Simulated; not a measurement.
Level of theory: DFT PBE+D3(BJ), scalar-relativistic, plane waves, PAW. Settings: cutoff 420 eV, Γ-centred meshes spaced at most about 0.3 Å⁻¹, and about 0.25 Å⁻¹ or finer for metals (2π included), Gaussian smearing. No spin polarisation.

Each guess is relaxed in cell and atoms at zero pressure, on a coarse mesh first where it starts far from rest and then on a converged one. The steps can't lower the symmetry of the start, but it can rise. Energies are static (0 K, no zero-point motion).

This guess for GaAs isn't its lowest structure:

```
Ga As
1.0
     4.28195    0.00000    0.00000
    -2.14098    3.70828    0.00000
     0.00000    0.00000    3.78000
Ga As
1 1
Cartesian
  2.1410 1.2361 0.0000
  0.0000 0.0000 0.0000
```

**Question.** Where does the relaxation end?

**Answer.** P-6m2 at 30.0 Å³/atom → P-6m2 at 31.4 Å³/atom. Conventional cell: a = 4.073 Å, c = 4.376 Å. Around Ga lie 3 As at 2.35 Å; around As lie 3 Ga at 2.35 Å.

```yaml
crystal:
  lattice:
    - [4.07258, 0.00000, 0.00000]
    - [-2.03629, 3.52696, 0.00000]
    - [0.00000, 0.00000, 4.37570]
  atoms:
    - { symbol: Ga, position: [0.66667, 0.33333, 0.00000] }
    - { symbol: As, position: [0.00000, 0.00000, 0.00000] }
```

**Question.** Compare it with the lowest GaAs structure at this level.

**Answer.** It lies 0.58 eV/atom above the lowest of the 3 forms computed, a structure that the Crystallography Open Database (COD) lists, of the zinc blende type. Space group F-43m (No. 216), cubic, a = 5.675 Å. Ga has 4 As at 2.46 Å; As is surrounded by 4 Ga at 2.46 Å. That form has 22.8 Å³/atom and a gap of 0.43 eV on its mesh; the guess's end has none. Counting As atoms around Ga (those within 1.25 times the shortest such distance or 1.15 times the sum of covalent radii), the guess's end has Ga 3 and the lowest form has Ga 4.

Kohn–Sham gaps at this level usually fall short of measured ones. Some structure types and database cells were kept out of the candidates from the start, so a known form may be missing.
